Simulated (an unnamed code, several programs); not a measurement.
Li2O2 (P6_3/mmc) from a database structure, relaxed with PBE in the unnamed code (plane waves, PAW): space group P6_3/mmc (No. 194), hexagonal; a = 3.160 Å, c = 7.690 Å in the conventional setting, 8.31 Å³ an atom. Li has 6 O at 2.16 Å; Li has 6 O at 1.98 Å; O has 1 O at 1.54 Å and 6 Li at 1.98–2.16 Å. The cell was then scaled with its shape and fractional coordinates held, which makes it stiffer than a relaxed compression. Calculated for a static, non-magnetic cell.

```tsv
V (Å³/atom)	E (meV/atom)
7.816	9.30
8.315	0.00
8.564	1.99
8.813	7.46
```

(1) Pass a cubic E = c₀ + c₁u + c₂u² + c₃u³, with u = V − 8.377 Å³, through these points.

(2) Where is the minimum, and what bulk modulus follows?

(3) Predict the energy and the pressure at the withheld volume, 8.065 Å³.

## Answers

(1) c₀ = 0.13, c₁ = +4.160, c₂ = 32.305, c₃ = -7.5592 (meV and Å³).

(2) dE/du = 0 at u = -0.063, so V₀ = 8.31 Å³. B = V₀ d²E/dV² = 8.31 × (2c₂ + 6c₃u) = 8.31 × 67.466 = 561 meV/Å³, and 1 meV/Å³ is 0.16022 GPa: 90 GPa. A third-order Birch-Murnaghan fit to all five points gives 8.32 Å³ and 89 GPa.

(3) With u = -0.312: E ≈ 2.21 meV and P = −dE/dV ≈ +2.92 GPa. The run gives 2.26 meV and, from its stress, +2.91 GPa.

Timing: 5 of the runs behind this (PBE single point; inputs of 8 atoms) took 1.5 to 1.6 s of wall time each (median 1.5 s), on 2 threads of Arm Neoverse V1. Launch command: `dft run input.yaml --threads 2 --pin off --max-ram 3686MiB --backend cpu --events-out ev --progress --plain --runs-dir out`. The hosts were shared with other jobs. The unnamed code was a development build.
